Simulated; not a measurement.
# Relaxation: LuBi2BrO4

Run with:

```bash
dft run input.yaml --threads 2 --pin off --max-ram 2560MiB --backend cpu --events-out ev --progress --plain --runs-dir out
```

The input file (plane waves):

```yaml
crystal:
  lattice:
    - [3.896501, 0.0, 0.0]
    - [0.0, 3.896501, 0.0]
    - [0.0, 0.0, 9.252263]
  atoms:
    - { symbol: Lu, position: [0.0, 0.0, 0.0] }
    - { symbol: Bi, position: [0.5, 0.5, 0.7293] }
    - { symbol: Bi, position: [0.5, 0.5, 0.2707] }
    - { symbol: O, position: [0.5, 0.0, 0.854] }
    - { symbol: O, position: [0.0, 0.5, 0.854] }
    - { symbol: O, position: [0.5, 0.0, 0.146] }
    - { symbol: O, position: [0.0, 0.5, 0.146] }
    - { symbol: Br, position: [0.0, 0.0, 0.5] }
  symmetry: { tolerance: 0.0003 }
kpoints:
  mp_grid: { grid: [8, 8, 4], shift: [0, 0, 0] }
magnetization:
  spin_polarized: false
scf:
  occupations: { method: fermi_dirac, width: 0.0149 }
  lower_state_search: "off"
hamiltonian:
  pseudopotentials: { kind: paw }
  xc: pbe
basis:
  ecutwfc: 420
  fft_grid_basis: typed
relax:
  max_steps: 80
  f_tol: 0.03
output:
  forces: true
  stress: true
  eigenvalues: true
  bader: true
  populations: true
  elf: true
  write_potential: true
  volumetric_format: npy
  dos:
    e_range: [-12, 8]
    de: 0.05
    projected: { site_lists: { Bi: [Bi], Br: [Br], Lu: [Lu], O: [O] } }
  write_density: true
checkpoint:
  read: saved_state
```

Origin of the cell: a database entry, scaled a little.

The saved state is a converged single point of the same cell.

Steps:

```json
{"step": "1", "ΔF (meV/atom)": "0.0", "max force component (eV/Å)": "0.544", "SCF iterations": "7", "step was": "accepted"}
{"step": "2", "ΔF (meV/atom)": "0.1", "max force component (eV/Å)": "0.534", "SCF iterations": "5", "step was": "rejected"}
{"step": "3", "ΔF (meV/atom)": "-2.0", "max force component (eV/Å)": "0.014", "SCF iterations": "8", "step was": "accepted"}
```

Before:

Space group P4/mmm (No. 123); the run's cell has a = 3.897 Å, b = 3.897 Å, c = 9.252 Å, α = 90.00°, β = 90.00°, γ = 90.00°. Shortest distances: Bi–O 2.26 Å, Lu–O 2.37 Å, O–O 2.70 Å, Bi–Br 3.48 Å.

After:

Space group P4/mmm (No. 123); the run's cell has a = 3.897 Å, b = 3.897 Å, c = 9.252 Å, α = 90.00°, β = 90.00°, γ = 90.00°. Shortest distances: Bi–O 2.25 Å, Lu–O 2.37 Å, O–O 2.70 Å, Bi–Br 3.50 Å.

```
CELL_PARAMETERS angstrom
3.89650 0.00000 0.00000
0.00000 3.89650 0.00000
0.00000 0.00000 9.25226
ATOMIC_POSITIONS crystal
Lu 0.00000 0.00000 0.00000
Bi 0.50000 0.50000 0.73264
Bi 0.50000 0.50000 0.26736
O 0.50000 0.00000 0.85414
O 0.00000 0.50000 0.85414
O 0.50000 0.00000 0.14586
O 0.00000 0.50000 0.14586
Br 0.00000 0.00000 0.50000
```

```
Free energy lowered by                                                                 : 2.0 meV/atom
Final pressure                                                                         : 0.02 GPa
Relaxation steps listed                                                                : 3
Formation energy (elements under the same functional, gases as molecules, uncorrected) : -1.941 eV/atom
```

Caveats: no spin-orbit coupling, though heavy elements are present; the SCF threshold is looser than advised for a stress; the relaxation held the start's symmetry, so the end may be a saddle point.

The run took 72 s on 2 threads of Arm Neoverse V1 (shared host), peak memory 0.61 GiB, from a saved density.
